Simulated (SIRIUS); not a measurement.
# LiMoO2 (R-3m) in SIRIUS: tuning max history

Aim: find the choice of max history that runs LiMoO2 fastest, at PBE. This setting moves, with any that are tied to it; all else stays.

All numbers are computed with SIRIUS 7.10.0; they aren't measurements. Logs are shortened: lines on timing, memory, paths and dates and some standing lists are left out, and cuts for length are marked. The log counts tension as positive stress, the text compression.

### 1 The structure

It takes space group R-3m (No. 166, trigonal). The conventional cell has a = 2.769 Å, b = 2.769 Å, c = 16.050 Å, α = 90.00°, β = 90.00°, γ = 120.00°. Mo (site symmetry -3m) has 6 O at 2.12 Å as nearest neighbours. O (site symmetry 3m) is surrounded by 3 Li at 2.05 Å and 3 Mo at 2.12 Å. Around Li (site symmetry -3m) lie 6 O at 2.05 Å.

The cell comes from a database or a generator and needn't be the stable form of this composition.

### 2 With max history 2

File sirius.json:

```json
{
  "control": {
    "processing_unit": "cpu",
    "verbosity": 2,
    "num_bands_to_print": 23,
    "print_forces": true,
    "print_stress": true
  },
  "parameters": {
    "electronic_structure_method": "pseudopotential",
    "xc_functionals": ["XC_GGA_X_PBE", "XC_GGA_C_PBE"],
    "gk_cutoff": 9.2,
    "pw_cutoff": 18.4,
    "ngridk": [6, 6, 6],
    "shiftk": [0, 0, 0],
    "smearing": "fermi_dirac",
    "smearing_width": 0.0018374661,
    "num_bands": 23,
    "num_mag_dims": 0,
    "num_dft_iter": 100,
    "energy_tol": 1e-08,
    "density_tol": 1e-06
  },
  "iterative_solver": {
    "type": "davidson",
    "min_tolerance": 1e-09,
    "tolerance_scale": [0.1, 0.25]
  },
  "mixer": {
    "type": "anderson",
    "beta": 0.7,
    "max_history": 2
  },
  "settings": {
    "tol_ne": 1e-10,
    "pseudo_grid_cutoff": 6.5
  },
  "unit_cell": {
    "lattice_vectors": [
      [0.247980819444, 0.143171792864, 0.958127001454],
      [-0.247980819444, 0.143171792864, 0.958127001454],
      [0.0, -0.286343585729, 0.958127001454]
    ],
    "lattice_vectors_scale": 10.5515462339,
    "atom_coordinate_units": "lattice",
    "atom_types": ["Mo", "O", "Li"],
    "atom_files": {
      "Li": "Li.json",
      "O": "O.json",
      "Mo": "Mo.json"
    },
    "atoms": {
      "Mo": [
        [0.0, 0.0, 0.0]
      ],
      "O": [
        [0.75360679, 0.75360679, 0.75360679],
        [0.24639321, 0.24639321, 0.24639321]
      ],
      "Li": [
        [0.5, 0.5, 0.5]
      ]
    }
  }
}
```

Potentials or basis: SG15 1.2 PBE (norm-conserving).

Run with:

```sh
upf_to_json Li_ONCV_PBE-1.2.upf
upf_to_json O_ONCV_PBE-1.2.upf
upf_to_json Mo_ONCV_PBE-1.2.upf
OMP_NUM_THREADS=8 sirius.scf --input=sirius.json --output=out.json --task=0
```

It took 91 s on 8 threads of Arm Neoverse N1, host not shared; peak memory 0.33 GiB.

Results (log left out):

```yaml
Free_energy: -2932.7749 eV
Pressure: 4.3 GPa
Largest_force: 0.048 eV/Å
Band_gap_on_the_k_mesh: none (metal or under the smearing width)
```

### 3 With max history 4

sirius.json: that of step 2 with these lines changed.

```diff
@@ -31,3 +31,3 @@
     "beta": 0.7,
-    "max_history": 2
+    "max_history": 4
   },
@@ -39,7 +39,6 @@
     "lattice_vectors": [
-      [0.247980819444, 0.143171792864, 0.958127001454],
-      [-0.247980819444, 0.143171792864, 0.958127001454],
-      [0.0, -0.286343585729, 0.958127001454]
+      [2.616581081482, 1.510683791798, 10.10972135378],
+      [-2.616581081482, 1.510683791798, 10.10972135378],
+      [0.0, -3.021367583596, 10.10972135378]
     ],
-    "lattice_vectors_scale": 10.5515462339,
     "atom_coordinate_units": "lattice",
```

Potentials or basis: SG15 1.2 PBE (norm-conserving).

Run with:

```sh
upf_to_json Li_ONCV_PBE-1.2.upf
upf_to_json O_ONCV_PBE-1.2.upf
upf_to_json Mo_ONCV_PBE-1.2.upf
OMP_NUM_THREADS=8 sirius.scf --input=sirius.json --output=out.json --task=0
```

It took 72 s on 8 threads of Arm Neoverse N1, host not shared; peak memory 0.35 GiB.

The run converged. Its results:

```
Free energy            : -2932.7749 eV
Pressure               : 4.3 GPa
Largest force          : 0.048 eV/Å
Band gap on the k mesh : none (metal or under the smearing width)
```

### 4 With max history 8

sirius.json: that of step 3 with these lines changed.

```diff
@@ -31,3 +31,3 @@
     "beta": 0.7,
-    "max_history": 4
+    "max_history": 8
   },
```

Run with:

```sh
upf_to_json Li_ONCV_PBE-1.2.upf
upf_to_json O_ONCV_PBE-1.2.upf
upf_to_json Mo_ONCV_PBE-1.2.upf
OMP_NUM_THREADS=8 sirius.scf --input=sirius.json --output=out.json --task=0
```

It took 76 s on 8 threads of Arm Neoverse N1, host not shared; peak memory 0.37 GiB.

It converged, with:

| Item | Value |
| --- | --- |
| Free energy | -2932.7749 eV |
| Pressure | 4.3 GPa |
| Largest force | 0.048 eV/Å |
| Band gap on the k mesh | none (metal or under the smearing width) |

### 5 With max history 16

sirius.json: that of step 4 with these lines changed.

```diff
@@ -31,3 +31,3 @@
     "beta": 0.7,
-    "max_history": 8
+    "max_history": 16
   },
```

Potentials or basis: SG15 1.2 PBE (norm-conserving).

Run with:

```sh
upf_to_json Li_ONCV_PBE-1.2.upf
upf_to_json O_ONCV_PBE-1.2.upf
upf_to_json Mo_ONCV_PBE-1.2.upf
OMP_NUM_THREADS=8 sirius.scf --input=sirius.json --output=out.json --task=0
```

Log:

```text
[info] SIRIUS version : 7.10.0
[info] number of MPI ranks           : 1
[info] MPI grid                      : 1 1
[info] maximum number of OMP threads : 8
[fft] FFT context for density and potential
[fft] =====================================
[fft]   comm size                             : 1
[fft]   plane wave cutoff                     : 18.4
[fft]   grid size                             : 64 64 64   total : 262144
[fft]   grid limits                           : -31 32   -31 32   -31 32
[fft]   number of G-vectors within the cutoff : 12654
[fft]   local number of G-vectors             : 12654
[fft]   number of G-shells                    : 2431
[fft] FFT context for coarse grid
[fft] =====================================
[fft]   comm size                             : 1
[fft]   plane wave cutoff                     : 18.4
[fft]   grid size                             : 64 64 64   total : 262144
[fft]   grid limits                           : -31 32   -31 32   -31 32
[fft]   number of G-vectors within the cutoff : 12654
[fft]   local number of G-vectors             : 12654
[fft]   number of G-shells                    : 2431
[unit cell] lattice vectors
[unit cell]   a1 :       2.6165810815      1.5106837918     10.1097213538
[unit cell]   a2 :      -2.6165810815      1.5106837918     10.1097213538
[unit cell]   a3 :       0.0000000000     -3.0213675836     10.1097213538
[unit cell] reciprocal lattice vectors
[unit cell]   b1 :       1.2006479279      0.6931944043      0.2071664519
[unit cell]   b2 :      -1.2006479279      0.6931944043      0.2071664519
[unit cell]   b3 :      -0.0000000000     -1.3863888087      0.2071664519
[unit cell] unit cell volume :       239.77185472 [a.u.^3]
[unit cell] 1/sqrt(omega)    :         0.06458042
[unit cell] MT volume        :         0.00000000 ( 0.00%)
[unit cell] IT volume        :       239.77185472 (100.00%)
[unit cell] number of atom types : 3
[... 426 lines left out ...]
[ground_state]     0.000000    0.000000 3141.233501
[ground_state] === stress_ewald ===
[ground_state] 25404.029473    0.000000    0.000000
[ground_state]     0.00000025404.029472    0.000000
[ground_state]     0.000000    0.00000051465.556845
[ground_state] === stress_vloc ===
[ground_state] 27538.709460    0.000000   -0.000000
[ground_state]     0.00000027538.709458   -0.000000
[ground_state]    -0.000000   -0.000000-17732.685231
[ground_state] === stress_xc ===
[ground_state]  6416.999797    0.000000    0.000000
[ground_state]     0.000000 6416.999796    0.000000
[ground_state]     0.000000    0.000000 6420.559091
[ground_state] === stress_nonloc ===
[ground_state] -3370.247767   -0.000000   -0.000000
[ground_state]    -0.000000-3370.247767   -0.000000
[ground_state]    -0.000000   -0.000000-3447.237032
[ground_state] === stress_us_nl ===
[ground_state] -3370.247767   -0.000000   -0.000000
[ground_state]    -0.000000-3370.247767   -0.000000
[ground_state]    -0.000000   -0.000000-3447.237032
[ground_state] === stress_total ===
[ground_state]   -41.850737    0.000000   -0.000000
[ground_state]     0.000000  -41.850737    0.000000
[ground_state]    -0.000000    0.000000  -46.456312
[ground_state] ==== total Forces in Ha/bohr =====
[ground_state] atom:    0, force:       0.0000000      0.0000000      0.0000000
[ground_state] atom:    1, force:      -0.0000000      0.0000000      0.0009373
[ground_state] atom:    2, force:       0.0000000     -0.0000000     -0.0009373
[ground_state] atom:    3, force:       0.0000000      0.0000000      0.0000000
[ground_state] ==== ultrasoft contribution from Qij =====
[ground_state] atom:    0, force:       0.0000000      0.0000000      0.0000000
[ground_state] atom:    1, force:       0.0000000      0.0000000      0.0000000
[ground_state] atom:    2, force:       0.0000000      0.0000000      0.0000000
[ground_state] atom:    3, force:       0.0000000      0.0000000      0.0000000
[ground_state] ==== non-local contribution from Beta-projector =====
[ground_state] atom:    0, force:       0.0000000      0.0000000      0.0000000
[ground_state] atom:    1, force:      -0.0000000     -0.0000000     -0.5023941
[ground_state] atom:    2, force:       0.0000000      0.0000000      0.5023941
[ground_state] atom:    3, force:       0.0000000      0.0000000      0.0000000
[ground_state] ==== contribution from local potential =====
[ground_state] atom:    0, force:       0.0000000      0.0000000      0.0000000
[ground_state] atom:    1, force:       0.0000000     -0.0000000     -6.1501329
[ground_state] atom:    2, force:       0.0000000      0.0000000      6.1501329
[ground_state] atom:    3, force:       0.0000000      0.0000000      0.0000000
[ground_state] ==== contribution from core density =====
[ground_state] atom:    0, force:       0.0000000      0.0000000      0.0000000
[ground_state] atom:    1, force:       0.0000000      0.0000000      0.0000000
[ground_state] atom:    2, force:       0.0000000      0.0000000      0.0000000
[ground_state] atom:    3, force:       0.0000000      0.0000000      0.0000000
[ground_state] ==== Ewald forces from ions =====
[ground_state] atom:    0, force:       0.0000000      0.0000000      0.0000000
[ground_state] atom:    1, force:      -0.0000000      0.0000000      6.6534644
[ground_state] atom:    2, force:       0.0000000     -0.0000000     -6.6534644
[ground_state] atom:    3, force:       0.0000000      0.0000000      0.0000000
[~DFT_ground_state] local op. applied: 27373
[~DFT_ground_state] evp. work count: 5415.18
[~DFT_ground_state] number of iterative solver steps: 1726
```

Run time: 76 s. Hardware: 8 threads of Arm Neoverse N1, host not shared; peak memory 0.4 GiB.

Results:

```yaml
Free_energy: -2932.7749 eV
Pressure: 4.3 GPa
Largest_force: 0.048 eV/Å
Band_gap_on_the_k_mesh: none (metal or under the smearing width)
```

### 6 Summary

```
max history  energy less the last converged row (meV/atom)  SCF cycles  wall time (s)  peak memory (GiB)
          2                                           0.00          18             91               0.33
          4                                           0.00          12             72               0.35
          8                                           0.00          13             76               0.37
         16                                           0.00          13             76                0.4
```

Fastest here: 4 (72 s), level within noise with 8, 16; slowest of those that converged: 2 (91 s). These are single runs, one after another on one machine, so differences under about a fifth mean little.

Caveats: all runs use coarse meshes; an odd number of electrons without spin polarisation forces a metal; a magnetic or distorted state may lie lower.
